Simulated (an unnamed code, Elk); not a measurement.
Core levels against volume in WSe2

```xyz
6
Lattice="3.2900 0.0000 0.0000 -1.6450 2.8492 0.0000 0.0000 0.0000 12.9700" Properties=species:S:1:pos:R:3 pbc="T T T"
W     0.0000    1.8995    3.2425
W     1.6450    0.9497    9.7275
Se    0.0000    1.8995    8.0544
Se    1.6450    0.9497    1.5694
Se    0.0000    1.8995   11.4006
Se    1.6450    0.9497    4.9156
```

Atoms are numbered in the order listed.

The cell is COD entry 9009146, as deposited and not checked against the literature; nothing was relaxed.

These are results of DFT, PBE, all-electron APW+lo, Dirac cores, scalar-relativistic bands (Elk 11.2.3 with local patches), not measurements.

Numerical set-up: a Γ-centred 10×10×3 k mesh, Fermi–Dirac smearing of 0.0272 eV, R·Kmax = 7.5 on the mean sphere radius, lmax = 10, no spin polarisation; the unnamed code's LAPW agrees with Elk's plain run of this crystal within 0.15 eV in the gap (where the two part, Elk's levels and gaps are left out).

The cell is scaled evenly. Fractional coordinates are held (clamped ions).

Sphere radii are held at W 2.37, Se 2.03 bohr; cores are solved by the Dirac equation on point nuclei.

Only quantities that a quadratic follows smoothly over the whole series are listed; rougher ones are left out.

| ln(V/Vcell) | W 4d5/2 below the valence top (eV) | Se 3p3/2 below the valence top (eV) |
| --- | --- | --- |
| -0.0619 | 228.303 | 145.819 |
| -0.0408 | 228.330 | 145.779 |
| -0.0202 | 228.355 | 145.741 |
| 0.0000 | 228.382 | 145.707 |
| 0.0100 | 228.395 | 145.690 |
| 0.0198 | 228.408 | 145.674 |
| 0.0392 | 228.433 | 145.642 |
| 0.0583 | 228.459 | 145.614 |

Q: Fit the series: how does the valence top move against each core level?

A: Least-squares fits y = p0 + p1 x + p2 x² to the rows give W 4d5/2 below the valence top (eV): p1 = 1.3, p2 = 0.42; Se 3p3/2 below the valence top (eV): p1 = -1.7, p2 = 1.9. Were the core levels fixed on an absolute scale, p1 would be the deformation potential of the valence top; they shift too, and differently on each atom.

Q: One run, at ln(V/Vcell) = -0.0101, is withheld. Predict its row.

A: The fits give 228.369, 145.724; the run gave 228.369, 145.724.

Wall time of the runs with 6 atoms in the input: unnamed code, 90 s. They ran on 2 threads of various Arm Neoverse and Intel Xeon processors. The hosts were shared with other jobs. The unnamed code was a development build.
